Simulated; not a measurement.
Input and command of a plane-wave DFT calculation:

```yaml
crystal:
  lattice:
    - [5.2357310484, 0.0, 0.0]
    - [-2.6178655242, 4.5342760952, 0.0]
    - [0.0, 0.0, 3.9490168413]
  atoms:
    - { symbol: Cu, position: [0.1561243544, 0.8438756456, 0.75] }
    - { symbol: Cu, position: [0.3122487087, 0.1561243544, 0.25] }
    - { symbol: Cu, position: [0.8438756456, 0.6877512913, 0.25] }
    - { symbol: Cu, position: [0.1561243544, 0.3122487087, 0.75] }
    - { symbol: Cu, position: [0.6877512913, 0.8438756456, 0.75] }
    - { symbol: Cu, position: [0.8438756456, 0.1561243544, 0.25] }
    - { symbol: Sn, position: [0.3333333333, 0.6666666667, 0.25] }
    - { symbol: Sn, position: [0.6666666667, 0.3333333333, 0.75] }
basis:
  ecutwfc: 420
kpoints:
  mp_grid: { grid: [12, 12, 10] }
hamiltonian:
  xc: pbesol
scf:
  occupations: { method: gaussian, width: 0.15 }
output:
  forces: true
  stress: true
  eigenvalues: true
```

```bash
dft run input.yaml --threads 2 --pin off --max-ram 5120MiB --backend cpu --events-out ev --progress --plain --runs-dir out
```

Processor: Intel(R) Xeon(R) 6975P-C (Granite Rapids), 2 threads, on a host shared with other jobs.

Task: How long does it run, and how much memory does it take?

Result: About 13 s on 2 threads of Intel(R) Xeon(R) 6975P-C (Granite Rapids), with other jobs on the host, peak memory 0.95 GiB. It solves 86 bands at 114 k points (the mesh reduced by symmetry) with about 1831 plane waves, in 8 SCF iterations.
